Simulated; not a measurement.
# Sensitivity of the gradients in CaH₁₂Cl₂O₆ to the input

Cell: a Materials Project structure (computed, not necessarily an observed phase), taken as it stands.

```
Ca H Cl O
1.0
     7.88405    0.00000    0.00000
    -3.94203    6.82779    0.00000
     0.00000    0.00000    4.03028
Ca H Cl O
1 12 2 6
Direct
  0.00000 0.00000 0.00000
  0.11383 0.76568 0.51938
  0.23432 0.34815 0.51938
  0.65185 0.88617 0.51938
  0.34815 0.23432 0.48062
  0.88617 0.65185 0.48062
  0.76568 0.11383 0.48062
  0.10014 0.43615 0.09962
  0.56385 0.66399 0.09962
  0.33601 0.89986 0.09962
  0.43615 0.10014 0.90038
  0.89986 0.33601 0.90038
  0.66399 0.56385 0.90038
  0.66667 0.33333 0.60061
  0.33333 0.66667 0.39939
  0.21470 0.21470 0.50000
  0.00000 0.78530 0.50000
  0.78530 0.00000 0.50000
  0.68851 0.68851 0.00000
  0.00000 0.31149 0.00000
  0.31149 0.00000 0.00000
```

Atom numbers follow the list; atoms alike are taken as one site, whose name carries the number of the first.

Reference run. The numbers come from a DFT calculation (PBE, plane waves and PAW, scalar-relativistic, 420 eV cutoff, Γ-centred 3×3×5 k-points, Fermi–Dirac smearing 0.02 eV).

Q: The input is changed as follows: `hamiltonian.xc`: pbe → revpbe; `basis.xc_grid`: not typed → 1. What happens to V_zz (10²¹ V/m²) and η?

A: 

```tsv
site	atom	V_zz reference	η reference	V_zz changed	η changed
Ca	1	0.51	0.00	0.50	0.00
H2	2	3.51	0.11	3.51	0.11
H8	8	3.49	0.14	3.48	0.15
Cl	14	-3.07	0.00	-3.12	0.00
O16	16	-13.31	0.80	-13.61	0.79
O19	19	-14.86	0.71	-15.20	0.71
```

The largest change of V_zz is on O19, from -14.86 to -15.20. In per cent, |V_zz| changes by -3 on Ca, 0 on H, +2 on Cl, +2 on O (all sites that start above 0.5). SCF iterations: 7 and 7.

On the reference run: The lattice is static: at room temperature water may turn and average the couplings of its hydrogen.

Timing: two timed runs behind this (inputs of 21 atoms) took 19 s of wall time each, on one thread of Intel Xeon Platinum 8259CL (Skylake/Cascade Lake). Launch command: `dft run input.yaml --threads 1 --pin off --max-ram 2560MiB --backend cpu --events-out ev --progress --plain --runs-dir out`. The hosts were shared, and the program was a development build.
